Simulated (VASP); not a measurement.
Write the native input for VASP 6.6.1 that does the following.

* Task: single point
* Functional: PBE
* Potentials or basis: VASP PAW PBE potentials, release 64 (Lu, Ba_sv, Nb_sv, O)
* Cutoff: 520 eV
* k mesh: 6 × 6 × 6
* Occupations: gaussian, width 0.05 eV
* Spin: no spin polarisation
* Further INCAR settings: ALGO = Normal; EDIFF = 1e-07; NBANDS = 58

The structure of Ba2LuNbO6 lies in POSCAR:

```
Ba2LuNbO6
1.0
    0.0000000000      4.2011630500      4.2011630500
    4.2011630500      0.0000000000      4.2011630500
    4.2011630500      4.2011630500      0.0000000000
Lu Ba Nb O
1 2 1 6
Cartesian
    4.2011630500      4.2011630500      4.2011630500
    2.1005815250      2.1005815250      2.1005815250
    6.3017445750      6.3017445750      6.3017445750
    0.0000000000      0.0000000000      0.0000000000
    6.3837875758      4.2011630500      4.2011630500
    4.2011630500      2.0185385242      4.2011630500
    2.0185385242      4.2011630500      4.2011630500
    4.2011630500      4.2011630500      6.3837875758
    4.2011630500      4.2011630500      2.0185385242
    4.2011630500      6.3837875758      4.2011630500
```

The cell comes from a database or a generator and needn't be the stable form of this composition.

These files were run (other wordings do the same):

INCAR

```
SYSTEM = Ba2LuNbO6
PREC = Accurate
ENCUT = 520
EDIFF = 1E-7
ISMEAR = 0
SIGMA = 0.05
LREAL = .FALSE.
LASPH = .TRUE.
NELM = 80
ALGO = Normal
ISIF = 2
LWAVE = .FALSE.
LCHARG = .TRUE.
GGA = PE
LELF = .TRUE.
LVHAR = .TRUE.
NBANDS = 58
```

KPOINTS

```
Automatic mesh
0
G
  6 6 6
  0 0 0
```

Potentials or basis: VASP PAW PBE potentials, release 64 (Lu, Ba_sv, Nb_sv, O).

Launch:

```bash
$ cat potpaw_PBE.64/Lu/POTCAR potpaw_PBE.64/Ba_sv/POTCAR potpaw_PBE.64/Nb_sv/POTCAR potpaw_PBE.64/O/POTCAR > POTCAR
$ mpirun -np 1 vasp_std > vasp.out
```

Results of the run:

```yaml
Pressure: 2.5 GPa
Largest_force: 0.684 eV/Å
Band_gap_on_the_k_mesh: 2.88 eV, direct
```

Caveat: spin-orbit coupling is left out, which moves the levels of the heavy elements.

Run time: 3 min on 1 thread of Intel(R) Xeon(R) 6975P-C (Granite Rapids), on a shared host, peak memory 0.41 GiB.
